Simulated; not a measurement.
**GaP (zinc blende): energy and pressure against volume**

Aim: for GaP (zinc blende), map energy and pressure against volume.

Method: DFT HSE06, scalar-relativistic, plane waves, PAW.

**Experimental background.**

“Stacking defects in GaP nanowires: Electronic structure and optical properties”, 2018, arxiv:1810.01194 quotes, for a bulk crystal of GaP at 10 K: band gap 2.34 eV (indirect).

The runs below are set against these values where they give the same quantity.

## Step 1: Starting point

It takes space group F-43m (No. 216, cubic). Conventional cell: a = 5.522 Å, b = 5.522 Å, c = 5.522 Å, α = 90.00°, β = 90.00°, γ = 90.00°. Ga (site symmetry -43m) is surrounded by 4 P at 2.39 Å. Around P (site symmetry -43m) lie 4 Ga at 2.39 Å.

Coordinates:

```
Ga P
1.0
     0.00000    2.76086    2.76086
     2.76086    0.00000    2.76086
     2.76086    2.76086    0.00000
Ga P
1 1
Direct
  0.00000 0.00000 0.00000
  0.25000 0.25000 0.25000
```

## Step 2: Volume × 1.04

The input, input.yaml:

```yaml
crystal:
  lattice:
    - [0.0, 2.7608593754, 2.7608593754]
    - [2.7608593754, 0.0, 2.7608593754]
    - [2.7608593754, 2.7608593754, 0.0]
  atoms:
    - { symbol: Ga, position: [0.0, 0.0, 0.0] }
    - { symbol: P, position: [0.25, 0.25, 0.25] }
scf:
  occupations: { method: fixed }
output:
  forces: true
  stress: true
  eigenvalues: true
  write_density: true
  write_potential: true
  elf: true
  volumetric_format: npy
hamiltonian:
  xc: hse06
basis:
  ecutwfc: 500
kpoints:
  mp_grid: { grid: [8, 8, 8] }
```

Run with:

```console
$ dft run input.yaml --threads 2 --pin off --max-ram 6144MiB --backend cpu --events-out ev --progress --plain --runs-dir out
```

What it wrote (excerpt; [...] marks lines left out):

```text
Warning: output.stress: scf.convergence.dr2_threshold = 1e-7 eV (the SCF's general default) is looser than the 2e-10 eV advised for a printed stress (1e-10 eV for each atom of the cell: 2). What an SCF threshold leaves in a stress goes as its square root, and in the free energy as the [...]
Warning: output.stress: scf.exx.energy_threshold = 1e-6 eV is looser than the 2e-8 eV advised for a stress under a hybrid functional (1e-8 eV for each atom of the cell: 2). Every SCF of the exchange loop can meet its threshold on dr2 while the loop round them stops early: no threshold on [...]
Warning: RAYON_NUM_THREADS=2 ignored (pool sized by the plan → 2); use --threads N
[...]
Pseudopotentials: kind: paw
Pseudopotential: Ga, paw, valence charge 13, recommended cutoff 420 eV (normal), Ga.paw
Pseudopotential: P, paw, valence charge 5, recommended cutoff 420 eV (normal), P.paw
Functional definition: HSE06
[...]
davidson cushion auto → on  (no smearing: the cushion is to keep the highest requested band from converging to the state above it; pin scf.eigensolver.cushion to override)
Crystal: 2 atoms, lattice volume = 42.088 Å³
Basis set: ecut = 500 eV, 1067 PW (Γ), exchange–correlation on 60×60×60 points (8 copies of the dense FFT grid, shifted against one another)
Bands: 13, of which v1, the nominal top of the filled ones, is band 9 counted from 1 (8 counted from 0)
Symmetry: 24 space group operations
Space group: F-43m (ITA 216), of the structure as read, at distance tolerance 3.5e-5 Å
k-points: 29 of 512 (time reversal used)
[...]
SCF iter   1: F=—  HF=-4539.557402 eV  |F-HF|=—  |Δ(HF+E_count)|=         —  Δρ=1.64e-3  dr2=2.06e-3  ethr=1.77e-3  ⟨swp⟩=6.5  Hψ=1710  notcnv=0
[...]
SCF 1 stopped early in 2 iterations: F = -4539.557324 eV  dr2 = 1.49e-4
[...]
Frozen-core exchange: fock
[...]
SCF 2 stopped early in 7 iterations: F = -4540.603968 eV  dr2 = 1.96e-7
hybrid outer 1: dexx = +8.360e-3 eV, tail = 2.21e-5 eV
[...]
Frozen-core exchange: fock
[...]
SCF iter   4: F=-4540.603763 eV  HF=-4540.603763 eV  |F-HF|=9.66e-10  |Δ(HF+E_count)|=   1.78e-8  Δρ=8.80e-7  dr2=2.63e-9  ethr=1.68e-10  ⟨swp⟩=3.0  Hψ=1225  notcnv=0
[...]
hybrid outer 2: dexx = +6.392e-7 eV, tail = 2.07e-8 eV, Δε = 2.56e-3 eV (about 8.79e-5 eV left of the loop's levels)
hybrid SCF converged: 2 outer / 11 inner (+2 warm-up), last move |dexx| = 6.39e-7 eV, tail = 2.07e-8 eV
Stability not checked: this state was not tested for a lower state beside it, because the functional holds exact exchange (a hybrid, or Hartree-Fock), whose exchange loop this test does not read (fock_operator; see scf.lower_state_search)
Free energy (F): -4540.603763 eV
Frozen-core exchange: fock
[...]
E sigma→0 (E₀):  -4540.603763 eV
Fermi energy:    6.173239 eV
[...]
--- Forces (eV/Å), atoms counted from 1 ---
  atom   1  Ga     0.00000000    -0.00000000    -0.00000000
  atom   2  P     -0.00000000     0.00000000     0.00000000
[...]
--- Stress (GPa, compression-positive) ---
       -2.546151      -0.000000       0.000000
       -0.000000      -2.546151       0.000000
       -0.000000       0.000000      -2.546151
  P = ⅓ Tr σ = -2.5462 GPa (-25.462 kbar)
--- Band table (eV; the first three rows and the last of 29) ---
  k-point 0: bands = ["-10.8990", "-10.8990", "-10.8990", "-10.8086", "-10.8086", "-7.3061", "6.1732", "6.1732", "6.1732", "8.6161", "10.9402", "10.9402", "10.9402"]
[...]
```

Run time: 42 s. Hardware: 2 threads of Arm Neoverse V2, shared host; peak memory 2.8 GiB.

The maps below are laid out on this run's own conventional cell (a, b, c = 5.522, 5.522, 5.522 Å).

Density in a lattice plane of the grid's cell (edges 5.52 and 5.52 Å, at 0.000 of the third edge), which holds Ga.

Ten even steps from ' ' (0.02 e/Å³) to '@' (52.72 e/Å³):
```
==::                                          ::
                                                
                                                
                                                
                                                
                                                
                                                
                                                
                      ::==::                    
                    ..++@@++..                  
                      ::==::                    
                                                
                                                
                                                
                                                
                                                
                                                
                                                
==::                                          ::
@@++..                                      ..++
```
Columns run along the first of these edges and rows up along the second, over one cell in 24 and 20 even steps from the bottom left corner. Atoms in the plane (fractional): Ga at (0.00, 0.00), Ga at (0.50, 0.50).

ELF in the same plane.

Ten even steps from '0' (0.01) to '9' (0.58):
```
001344431000000013444310
123456643100000134665432
334579865311011356897543
345799987532223578999754
345799999754345789999754
223578999754345799987532
011356897543334579865311
000134665432123456643100
000013444310001344431000
000012343200600234321000
000013444310001344431000
000134665432123456643100
011356897543334579865311
223578999754345799987532
345789999754345799999754
345799987532223578999754
334579865311011356897543
123456643100000134665432
001344431000000013444310
600234321000000012343200
```
Columns run along the first of these edges and rows up along the second, over one cell in 24 and 20 even steps from the bottom left corner. Atoms in the plane (fractional): Ga at (0.00, 0.00), Ga at (0.50, 0.50).

Both are smooth fields of the valence electrons: close to the nuclei they are not physical.

Maxima of ELF outside the ion cores: 0.92 on the P–Ga line, 0.9 Å from P.

## Step 3: Volume × 1.0

The input, input.yaml:

```yaml
crystal:
  lattice:
    - [0.0, 2.725, 2.725]
    - [2.725, 0.0, 2.725]
    - [2.725, 2.725, 0.0]
  atoms:
    - { symbol: Ga, position: [0.0, 0.0, 0.0] }
    - { symbol: P, position: [0.25, 0.25, 0.25] }
scf:
  occupations: { method: fixed }
output:
  forces: true
  stress: true
  eigenvalues: true
hamiltonian:
  xc: hse06
basis:
  ecutwfc: 500
kpoints:
  mp_grid: { grid: [8, 8, 8] }
```

Run with:

```console
$ dft run input.yaml --threads 2 --pin off --max-ram 6144MiB --backend cpu --events-out ev --progress --plain --runs-dir out
```

What it wrote (excerpt; [...] marks lines left out):

```text
Warning: output.stress: scf.convergence.dr2_threshold = 1e-7 eV (the SCF's general default) is looser than the 2e-10 eV advised for a printed stress (1e-10 eV for each atom of the cell: 2). What an SCF threshold leaves in a stress goes as its square root, and in the free energy as the [...]
Warning: output.stress: scf.exx.energy_threshold = 1e-6 eV is looser than the 2e-8 eV advised for a stress under a hybrid functional (1e-8 eV for each atom of the cell: 2). Every SCF of the exchange loop can meet its threshold on dr2 while the loop round them stops early: no threshold on [...]
Warning: RAYON_NUM_THREADS=2 ignored (pool sized by the plan → 2); use --threads N
[...]
Pseudopotentials: kind: paw
Pseudopotential: Ga, paw, valence charge 13, recommended cutoff 420 eV (normal), Ga.paw
Pseudopotential: P, paw, valence charge 5, recommended cutoff 420 eV (normal), P.paw
Functional definition: HSE06
[...]
davidson cushion auto → on  (no smearing: the cushion is to keep the highest requested band from converging to the state above it; pin scf.eigensolver.cushion to override)
Crystal: 2 atoms, lattice volume = 40.470 Å³
[...]
Frozen-core exchange: fock
[...]
SCF iter   4: F=-4540.613498 eV  HF=-4540.613498 eV  |F-HF|=9.02e-10  |Δ(HF+E_count)|=   1.70e-8  Δρ=9.36e-7  dr2=2.54e-9  ethr=1.65e-10  ⟨swp⟩=3.0  Hψ=1224  notcnv=0
[...]
hybrid outer 2: dexx = +6.154e-7 eV, tail = 2.05e-8 eV, Δε = 2.63e-3 eV (about 9.10e-5 eV left of the loop's levels)
hybrid SCF converged: 2 outer / 11 inner (+2 warm-up), last move |dexx| = 6.15e-7 eV, tail = 2.05e-8 eV
Stability not checked: this state was not tested for a lower state beside it, because the functional holds exact exchange (a hybrid, or Hartree-Fock), whose exchange loop this test does not read (fock_operator; see scf.lower_state_search)
Free energy (F): -4540.613498 eV
Frozen-core exchange: fock
[...]
E sigma→0 (E₀):  -4540.613498 eV
Fermi energy:    6.653485 eV
[...]
--- Forces (eV/Å), atoms counted from 1 ---
  atom   1  Ga     0.00000000     0.00000000     0.00000000
  atom   2  P     -0.00000000    -0.00000000    -0.00000000
[...]
--- Stress (GPa, compression-positive) ---
        0.731981      -0.000000       0.000000
       -0.000000       0.731981       0.000000
        0.000000       0.000000       0.731981
  P = ⅓ Tr σ = 0.7320 GPa (7.320 kbar)
--- Band table (eV; the first three rows and the last of 29) ---
  k-point 0: bands = ["-10.4592", "-10.4592", "-10.4592", "-10.3579", "-10.3579", "-7.1311", "6.6535", "6.6535", "6.6535", "9.4498", "11.4210", "11.4210", "11.4210"]
[...]
```

It took 42 s on 2 threads of Arm Neoverse V2, shared host; peak memory 2.8 GiB.

## Step 4: Volume × 0.96

input.yaml: that of step 3 with these lines changed.

```diff
@@ -2,5 +2,5 @@
   lattice:
-    - [0.0, 2.725, 2.725]
-    - [2.725, 0.0, 2.725]
-    - [2.725, 2.725, 0.0]
+    - [0.0, 2.688171161, 2.688171161]
+    - [2.688171161, 0.0, 2.688171161]
+    - [2.688171161, 2.688171161, 0.0]
   atoms:
```

Run with:

```console
$ dft run input.yaml --threads 2 --pin off --max-ram 6144MiB --backend cpu --events-out ev --progress --plain --runs-dir out
```

What it wrote (excerpt; [...] marks lines left out):

```text
Warning: output.stress: scf.convergence.dr2_threshold = 1e-7 eV (the SCF's general default) is looser than the 2e-10 eV advised for a printed stress (1e-10 eV for each atom of the cell: 2). What an SCF threshold leaves in a stress goes as its square root, and in the free energy as the [...]
Warning: output.stress: scf.exx.energy_threshold = 1e-6 eV is looser than the 2e-8 eV advised for a stress under a hybrid functional (1e-8 eV for each atom of the cell: 2). Every SCF of the exchange loop can meet its threshold on dr2 while the loop round them stops early: no threshold on [...]
Warning: RAYON_NUM_THREADS=2 ignored (pool sized by the plan → 2); use --threads N
[...]
Pseudopotentials: kind: paw
Pseudopotential: Ga, paw, valence charge 13, recommended cutoff 420 eV (normal), Ga.paw
Pseudopotential: P, paw, valence charge 5, recommended cutoff 420 eV (normal), P.paw
Functional definition: HSE06
[...]
davidson cushion auto → on  (no smearing: the cushion is to keep the highest requested band from converging to the state above it; pin scf.eigensolver.cushion to override)
Crystal: 2 atoms, lattice volume = 38.851 Å³
[...]
Frozen-core exchange: fock
[...]
SCF iter   4: F=-4540.586338 eV  HF=-4540.586338 eV  |F-HF|=1.37e-9  |Δ(HF+E_count)|=   1.63e-8  Δρ=9.37e-7  dr2=2.50e-9  ethr=1.69e-10  ⟨swp⟩=3.0  Hψ=1222  notcnv=0
[...]
hybrid outer 2: dexx = +6.137e-7 eV, tail = 2.18e-8 eV, Δε = 2.67e-3 eV (about 9.63e-5 eV left of the loop's levels)
hybrid SCF converged: 2 outer / 11 inner (+2 warm-up), last move |dexx| = 6.14e-7 eV, tail = 2.18e-8 eV
Stability not checked: this state was not tested for a lower state beside it, because the functional holds exact exchange (a hybrid, or Hartree-Fock), whose exchange loop this test does not read (fock_operator; see scf.lower_state_search)
Free energy (F): -4540.586338 eV
Frozen-core exchange: fock
[...]
E sigma→0 (E₀):  -4540.586338 eV
Fermi energy:    7.176572 eV
[...]
--- Forces (eV/Å), atoms counted from 1 ---
  atom   1  Ga     0.00000000     0.00000000     0.00000000
  atom   2  P     -0.00000000     0.00000000     0.00000000
[...]
--- Stress (GPa, compression-positive) ---
        4.781889      -0.000000      -0.000000
       -0.000000       4.781889       0.000000
        0.000000       0.000000       4.781889
  P = ⅓ Tr σ = 4.7819 GPa (47.819 kbar)
--- Band table (eV; the first three rows and the last of 29) ---
  k-point 0: bands = ["-9.9919", "-9.9919", "-9.9919", "-9.8782", "-9.8782", "-6.9425", "7.1766", "7.1766", "7.1766", "10.3438", "11.9377", "11.9377", "11.9377"]
[...]
```

It took 40 s on 2 threads of Arm Neoverse V2, shared host; peak memory 2.8 GiB.

## Step 5: Volume × 0.92

The input, input.yaml:

```yaml
crystal:
  lattice:
    - [0.0, 2.6503045514, 2.6503045514]
    - [2.6503045514, 0.0, 2.6503045514]
    - [2.6503045514, 2.6503045514, 0.0]
  atoms:
    - { symbol: Ga, position: [0.0, 0.0, 0.0] }
    - { symbol: P, position: [0.25, 0.25, 0.25] }
scf:
  occupations: { method: fixed }
output:
  forces: true
  stress: true
  eigenvalues: true
  write_density: true
  write_potential: true
  elf: true
  volumetric_format: npy
hamiltonian:
  xc: hse06
basis:
  ecutwfc: 500
kpoints:
  mp_grid: { grid: [8, 8, 8] }
```

Run with:

```console
$ dft run input.yaml --threads 2 --pin off --max-ram 6144MiB --backend cpu --events-out ev --progress --plain --runs-dir out
```

What it wrote (excerpt; [...] marks lines left out):

```text
Warning: output.stress: scf.convergence.dr2_threshold = 1e-7 eV (the SCF's general default) is looser than the 2e-10 eV advised for a printed stress (1e-10 eV for each atom of the cell: 2). What an SCF threshold leaves in a stress goes as its square root, and in the free energy as the [...]
Warning: output.stress: scf.exx.energy_threshold = 1e-6 eV is looser than the 2e-8 eV advised for a stress under a hybrid functional (1e-8 eV for each atom of the cell: 2). Every SCF of the exchange loop can meet its threshold on dr2 while the loop round them stops early: no threshold on [...]
Warning: RAYON_NUM_THREADS=2 ignored (pool sized by the plan → 2); use --threads N
[...]
Pseudopotentials: kind: paw
Pseudopotential: Ga, paw, valence charge 13, recommended cutoff 420 eV (normal), Ga.paw
Pseudopotential: P, paw, valence charge 5, recommended cutoff 420 eV (normal), P.paw
Functional definition: HSE06
[...]
davidson cushion auto → on  (no smearing: the cushion is to keep the highest requested band from converging to the state above it; pin scf.eigensolver.cushion to override)
Crystal: 2 atoms, lattice volume = 37.232 Å³
[...]
Frozen-core exchange: fock
[...]
SCF iter   4: F=-4540.513633 eV  HF=-4540.513633 eV  |F-HF|=2.11e-9  |Δ(HF+E_count)|=   1.16e-8  Δρ=7.71e-7  dr2=1.56e-9  ethr=2.39e-10  ⟨swp⟩=3.0  Hψ=1022  notcnv=0
[...]
hybrid outer 2: dexx = +5.709e-7 eV, tail = 1.96e-8 eV, Δε = 2.74e-3 eV (about 9.60e-5 eV left of the loop's levels)
hybrid SCF converged: 2 outer / 11 inner (+2 warm-up), last move |dexx| = 5.71e-7 eV, tail = 1.96e-8 eV
Stability not checked: this state was not tested for a lower state beside it, because the functional holds exact exchange (a hybrid, or Hartree-Fock), whose exchange loop this test does not read (fock_operator; see scf.lower_state_search)
Free energy (F): -4540.513633 eV
Frozen-core exchange: fock
[...]
E sigma→0 (E₀):  -4540.513633 eV
Fermi energy:    7.748317 eV
[...]
--- Forces (eV/Å), atoms counted from 1 ---
  atom   1  Ga     0.00000000     0.00000000     0.00000000
  atom   2  P     -0.00000000    -0.00000000     0.00000000
[...]
--- Stress (GPa, compression-positive) ---
        9.782401       0.000000       0.000000
        0.000000       9.782401       0.000000
       -0.000000       0.000000       9.782401
  P = ⅓ Tr σ = 9.7824 GPa (97.824 kbar)
--- Band table (eV; the first three rows and the last of 29) ---
  k-point 0: bands = ["-9.4949", "-9.4949", "-9.4949", "-9.3668", "-9.3668", "-6.7382", "7.7483", "7.7483", "7.7483", "11.3042", "12.4946", "12.4946", "12.4946"]
[...]
```

Run time: 40 s. Hardware: 2 threads of Arm Neoverse V2, shared host; peak memory 2.7 GiB.

Axes a, b and c in the maps are those of this run's conventional cell (a, b, c = 5.301, 5.301, 5.301 Å).

Density in a lattice plane of the grid's cell (edges 5.30 and 5.30 Å, at 0.000 of the third edge), which holds Ga.

Ten even steps from '0' (0.02 e/Å³) to '9' (52.62 e/Å³):
```
420000000000000000000003
000000000000000000000000
000000000000000000000000
000000000000000000000000
000000000000000000000000
000000000000000000000000
000000000000000000000000
000000000000000000000000
000000000002430000000000
000000000015951000000000
000000000003420000000000
000000000000000000000000
000000000000000000000000
000000000000000000000000
000000000000000000000000
000000000000000000000000
000000000000000000000000
000000000000000000000000
430000000000000000000002
951000000000000000000015
```
Columns run along the first of these edges and rows up along the second, over one cell in 24 and 20 even steps from the bottom left corner. Atoms in the plane (fractional): Ga at (0.00, 0.00), Ga at (0.50, 0.50).

ELF in the same plane.

Ten even steps from ' ' (0.01) to '@' (0.60):
```
    ..--======--..              ..--======--..  
....--==++****++--..          ..--++****++==--..
----==++##%%%%##++--::..  ..::--++##%%%%##++==--
--==++##@@@@@@%%##++==::::::==++##%%@@@@@@##++==
--==++##@@@@@@@@@@##++==--==++##@@@@@@@@@@##++==
::::==++##%%@@@@@@##++==--==++##@@@@@@%%##++==::
  ..::--++##%%%%##++==------==++##%%%%##++--::..
      ..--++****++==--......--==++****++--..    
        ..--======--..      ..--======--..      
        ..::------::    **    ::------::..      
        ..--======--..      ..--======--..      
      ..--++****++==--......--==++****++--..    
  ..::--++##%%%%##++==------==++##%%%%##++--::..
::::==++##%%@@@@@@##++==--==++##@@@@@@%%##++==::
--==++##@@@@@@@@@@##++==--==++##@@@@@@@@@@##++==
--==++##@@@@@@%%##++==::::::==++##%%@@@@@@##++==
----==++##%%%%##++--::..  ..::--++##%%%%##++==--
....--==++****++--..          ..--++****++==--..
    ..--======--..              ..--======--..  
**    ::------::..              ..::------::    
```
Columns run along the first of these edges and rows up along the second, over one cell in 24 and 20 even steps from the bottom left corner. Atoms in the plane (fractional): Ga at (0.00, 0.00), Ga at (0.50, 0.50).

Both are smooth fields of the valence electrons: close to the nuclei they are not physical.

The highest ELF values outside the cores: 0.92 on the P–Ga line, 0.9 Å from P.

[end of part 1 of 2]
